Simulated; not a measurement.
Take a crystal in which Ge has been replaced by Si on all its sites, with the cell rescaled by a rough guess (in some cases also distorted within its space group) and nothing relaxed:

```
CELL_PARAMETERS angstrom
0.00000 2.69637 2.69637
2.69637 0.00000 2.69637
2.69637 2.69637 0.00000
ATOMIC_POSITIONS crystal
Si 0.50000 0.50000 0.50000
Si 0.75000 0.75000 0.75000
```

Level of theory: DFT PBEsol, scalar-relativistic, plane waves, PAW.

Plane waves to 420 eV, a k mesh through Γ of 12×12×12 on the computed 2-atom cell and Gaussian smearing (0.02 eV); no spin polarisation.

(1) What pressure does the cell carry?

(2) Is it a metal on this mesh?

Results:

(1) The pressure is 2.2 GPa (positive in compression), so the cell would expand.

(2) No: the gap is 0.42 eV, the least direct gap 2.53 eV.

The PBEsol single point behind this (2 atoms in its input) took 4.7 s of wall time on one thread (processor not recorded). The program was a development build.
